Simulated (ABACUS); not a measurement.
Set up this calculation in ABACUS 3.10.1, as the native input.

| Quantity | Value |
| --- | --- |
| Task | single point |
| Functional | PBE |
| Potentials or basis | PseudoDojo NC SR 0.4.1 PBE standard |
| Cutoff | 1143 eV |
| Density cutoff | 4572 eV |
| Basis | plane waves |
| k mesh | 9 × 9 × 5 |
| Occupations | fermi-dirac, width 0.05 eV |
| Spin | no spin polarisation |
| Radial cutoff of the potentials (pseudo_rcut) | 10 bohr |
| SCF threshold on the density | 1e-08 |
| Max SCF steps | 100 |
| Eigensolver | dav |
| Mixing | broyden |
| Mixing share | 0.7 |
| Symmetry key | 1 |

TiS2:

```
Ti S
1.0
     3.41200    0.00000    0.00000
    -1.70600    2.95488    0.00000
     0.00000    0.00000    5.69500
Ti S
1 2
Direct
  0.00000 0.00000 0.00000
  0.66667 0.33333 0.75000
  0.33333 0.66667 0.25000
```

These files were run (other wordings do the same):

INPUT

```
INPUT_PARAMETERS
suffix              TiS2
calculation         scf
basis_type          pw
pseudo_dir          ./
symmetry            1
dft_functional      pbe
ecutwfc             84
pseudo_rcut         10
nspin               1
nbands              16
ks_solver           dav
smearing_method     fd
smearing_sigma      0.00367493
scf_thr             1e-08
scf_nmax            100
mixing_type         broyden
mixing_beta         0.7
cal_force           1
cal_stress          1
out_chg             1
out_pot             2
out_elf             1
```

STRU

```
ATOMIC_SPECIES
Ti 47.8670 Ti.upf
S 32.0600 S.upf

LATTICE_CONSTANT
1.8897261246

LATTICE_VECTORS
3.4120000000 0.0000000000 0.0000000000
-1.7060000000 2.9548786777 0.0000000000
0.0000000000 0.0000000000 5.6950000000

ATOMIC_POSITIONS
Direct

Ti
0.0
1
0.0000000000 0.0000000000 0.0000000000 1 1 1

S
0.0
2
0.6666666667 0.3333333333 0.7500000000 1 1 1
0.3333333333 0.6666666667 0.2500000000 1 1 1
```

KPT

```
K_POINTS
0
Gamma
9 9 5 0 0 0
```

Potentials or basis: PseudoDojo NC SR 0.4.1 PBE standard, plane waves.

The run is started by

```console
$ OMP_NUM_THREADS=1 mpirun -np 4 abacus > log
```

Results of the run:

```
Pressure               : 0.4 GPa
Largest force          : 0.135 eV/Å
Band gap on the k mesh : none (metal or under the smearing width)
```

Run time: 24 s on 4 MPI ranks on Intel(R) Xeon(R) 6975P-C (Granite Rapids) (shared host), peak memory 0.32 GiB a rank.
